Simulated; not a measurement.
A relaxation computed with an electronic-structure code, from input to last step.

```yaml
crystal:
  lattice:
    - [5.1469988078, 0.0, 0.0]
    - [-2.5734994039, 4.4574317208, 0.0]
    - [0.0, 0.0, 4.224]
  atoms:
    - { symbol: Ca, position: [0.0, 0.0, 0.0] }
    - { symbol: Pd, position: [0.5, 0.0, 0.5] }
    - { symbol: Pd, position: [0.5, 0.5, 0.5] }
    - { symbol: Pd, position: [0.0, 0.5, 0.5] }
    - { symbol: Pd, position: [0.3333333333, 0.6666666667, 0.0] }
    - { symbol: Pd, position: [0.6666666667, 0.3333333333, 0.0] }
basis:
  ecutwfc: 420
kpoints:
  mp_grid: { grid: [6, 6, 4] }
hamiltonian:
  xc: pbe
scf:
  occupations: { method: gaussian, width: 0.1 }
  lower_state_search: "off"
output:
  forces: true
  stress: true
  eigenvalues: true
relax:
  adjacent_minimum: "off"
  f_tol: 0.04
  max_steps: 70
  cell: { stress_tol: 0.4 }
```

```bash
dft run input.yaml --threads 1 --pin off --max-ram 2560MiB --backend cpu --events-out ev --progress --plain --runs-dir out
```

All numbers below come from DFT PBE, scalar-relativistic, plane waves, PAW.

Of 5 frames 5 are shown, positions in Å and forces in eV/Å; the SCF threshold varies from step to step. Steps run on the plane waves of an earlier cell, with a Pulay correction in the pressure. The basis is chosen afresh for the last frame, the zero of the energies, and at times for earlier ones too; energy and pressure step there, also at an unchanged geometry.

```xyz
6
Lattice="5.1470 0.0000 0.0000 -2.5735 4.4574 0.0000 0.0000 0.0000 4.2240" Properties=species:S:1:pos:R:3:forces:R:3 pbc="T T T" step=1 free_energy_over_end_meV_per_atom=138.83 pressure_GPa=21.77
Ca    0.0000    0.0000    0.0000    0.0000    0.0000    0.0000
Pd    2.5735    0.0000    2.1120    0.0000    0.0000    0.0000
Pd    1.2868    2.2287    2.1120    0.0000    0.0000    0.0000
Pd   -1.2868    2.2287    2.1120    0.0000    0.0000    0.0000
Pd    0.0000    2.9716    0.0000    0.0000    0.0000    0.0000
Pd    2.5735    1.4858    0.0000    0.0000    0.0000    0.0000
6
Lattice="5.3223 0.0000 0.0000 -2.6612 4.6093 0.0000 0.0000 0.0000 4.4247" Properties=species:S:1:pos:R:3:forces:R:3 pbc="T T T" step=2 free_energy_over_end_meV_per_atom=3.17 pressure_GPa=2.12
Ca    0.0000    0.0000    0.0000    0.0000    0.0000    0.0000
Pd    2.6612    0.0000    2.2123    0.0000    0.0000    0.0000
Pd    1.3306    2.3046    2.2123    0.0000    0.0000    0.0000
Pd   -1.3306    2.3046    2.2123    0.0000    0.0000    0.0000
Pd    0.0000    3.0729    0.0000    0.0000    0.0000    0.0000
Pd    2.6612    1.5364    0.0000    0.0000    0.0000    0.0000
6
Lattice="5.3341 0.0000 0.0000 -2.6671 4.6195 0.0000 0.0000 0.0000 4.4601" Properties=species:S:1:pos:R:3:forces:R:3 pbc="T T T" step=3 free_energy_over_end_meV_per_atom=0.89 pressure_GPa=0.48
Ca    0.0000    0.0000    0.0000    0.0000    0.0000    0.0000
Pd    2.6671    0.0000    2.2301    0.0000    0.0000    0.0000
Pd    1.3335    2.3097    2.2301    0.0000    0.0000    0.0000
Pd   -1.3335    2.3097    2.2301    0.0000    0.0000    0.0000
Pd    0.0000    3.0797    0.0000    0.0000    0.0000    0.0000
Pd    2.6671    1.5398    0.0000    0.0000    0.0000    0.0000
6
Lattice="5.3341 0.0000 0.0000 -2.6671 4.6195 0.0000 0.0000 0.0000 4.4766" Properties=species:S:1:pos:R:3:forces:R:3 pbc="T T T" step=4 free_energy_over_end_meV_per_atom=0.72 pressure_GPa=-0.01
Ca    0.0000    0.0000    0.0000    0.0000    0.0000    0.0000
Pd    2.6671    0.0000    2.2383    0.0000    0.0000    0.0000
Pd    1.3335    2.3097    2.2383    0.0000    0.0000    0.0000
Pd   -1.3335    2.3097    2.2383    0.0000    0.0000    0.0000
Pd    0.0000    3.0797    0.0000    0.0000    0.0000    0.0000
Pd    2.6671    1.5398    0.0000    0.0000    0.0000    0.0000
6
Lattice="5.3341 0.0000 0.0000 -2.6671 4.6195 0.0000 0.0000 0.0000 4.4766" Properties=species:S:1:pos:R:3:forces:R:3 pbc="T T T" step=5 free_energy_over_end_meV_per_atom=0.00 pressure_GPa=0.02
Ca    0.0000    0.0000    0.0000    0.0000    0.0000    0.0000
Pd    2.6671    0.0000    2.2383    0.0000    0.0000    0.0000
Pd    1.3335    2.3097    2.2383    0.0000    0.0000    0.0000
Pd   -1.3335    2.3097    2.2383    0.0000    0.0000    0.0000
Pd    0.0000    3.0797    0.0000    0.0000    0.0000    0.0000
Pd    2.6671    1.5398    0.0000    0.0000    0.0000    0.0000
```

Time: 36 s on 1 thread of Arm Neoverse V2, on a shared host, peak memory 0.41 GiB.

The k mesh is coarse.